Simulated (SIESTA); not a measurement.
Crystal: HCl.

```xyz
2
Lattice="0.0000 2.6750 2.8550 2.5150 0.0000 2.8550 2.5150 2.6750 0.0000" Properties=species:S:1:pos:R:3 pbc="T T T"
Cl    2.5150    2.6750    2.8550
H     0.0000    0.0000    0.0000
```

* Program: SIESTA 5.4.2
* Task: single point
* Functional: PBE
* Potentials or basis: PseudoDojo 0.4 standard (PBE files)
* Basis: DZP (energy shift 0.003 Ry)
* Grid cutoff: 800 Ry
* Energy shift: 0.003 Ry
* k mesh: 9 × 9 × 9
* Occupations: fermi-dirac, width 0.05 eV
* Spin: no spin polarisation

On this cell: pressure -9.6 GPa; largest force under 0.003 eV/Å; band gap on the k mesh none (metal or under the smearing width).

The same run follows on a disturbed copy (atoms moved at random, drawn with an rms of 0.05 Å):

```
CELL_PARAMETERS angstrom
0.00000 2.67500 2.85500
2.51500 0.00000 2.85500
2.51500 2.67500 0.00000
ATOMIC_POSITIONS crystal
Cl 0.49371 0.49186 0.50811
H 0.00358 0.01253 0.99883
```

Task: What does the disturbed cell give?

Result: The energy (extrapolated to zero smearing) moves by -4.8 meV/atom; pressure -9.6 GPa; largest force 0.241 eV/Å; band gap on the k mesh none (metal or under the smearing width).

Forces in eV/Å, atoms in the order of the input:
```
Cl  -0.182 -0.006 -0.157
H    0.182  0.006  0.158
```

Stress tensor (GPa, compression positive):
```
-14.46   0.00   0.08
  0.00  -8.80   0.00
  0.08   0.00  -5.50
```

The energy falls, though the first cell shows no forces: that form is unstable against this distortion, unless noise or another electronic state is at work.

Caveats: the basis of atomic orbitals isn't converged, which shifts pressures, moduli and gaps.

Run times: two timed runs behind this (PBE single point; inputs of 2 atoms) needed 17 s of wall time each, on one thread of Intel Xeon Platinum 8259CL (Skylake/Cascade Lake). Launch command: `siesta HCl.fdf > HCl.out 2>&1`. The hosts were shared with other jobs.
